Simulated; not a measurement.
**Cu2Se (Berzelianite) under changes of volume**

One of the cells (16.598 Å³/atom); the others are scaled copies at fixed shape and fractional positions:

```
CELL_PARAMETERS angstrom
0.00000 2.92000 2.92000
2.92000 0.00000 2.92000
2.92000 2.92000 0.00000
ATOMIC_POSITIONS crystal
Se 0.00000 0.00000 0.00000
Cu 0.50000 0.50000 0.50000
Cu 0.75000 0.75000 0.75000
```

| Quantity | Value |
| --- | --- |
| Program | unnamed code |
| Functional | PBE |
| Potentials or basis | built-in PAW |
| Cutoff | 420 eV (not typed: the program's choice for these potentials) |
| k mesh | 8 × 8 × 8 |
| Occupations | fermi-dirac, width 0.05 eV |
| Spin | no spin polarisation |

```csv
volume (Å³/atom),energy over the lowest point (meV/atom),pressure (GPa)
15.602,?,?
15.934,2.21,2.1
16.266,0.00,0.1
16.598,1.54,-1.6
16.930,6.42,-3.1
17.262,14.25,-4.4
17.594,24.71,-5.6
```

Task: What does the run at 15.602 Å³/atom give?

Result: Energy over the lowest point 8.67 meV/atom; pressure 4.2 GPa.

Worked out: A Birch-Murnaghan fit of order 3 (a polynomial in V^(-2/3)) to the other rows has its minimum at 16.29 Å³/atom with B0 = V·E''(V) = 88 GPa and B' = 4.8. It gives 8.65 meV/atom at 15.602 Å³/atom, against the run's 8.67, and -dE/dV = 4.2 GPa, against 4.2.

Energies are extrapolated to zero smearing.

Caveats: the run has no spin polarisation.

Timing: 7 timed runs behind this (PBE single point; inputs of 3 atoms) took 2.5 to 2.8 s of wall time each (median 2.8 s), on one thread of Intel Xeon at 2.3 GHz. Launch command: `dft run input.yaml --threads 1 --pin off --max-ram 3584MiB --backend cpu --events-out ev --progress --plain --runs-dir out`. The hosts were shared, so the times are rough. The program was a development build.
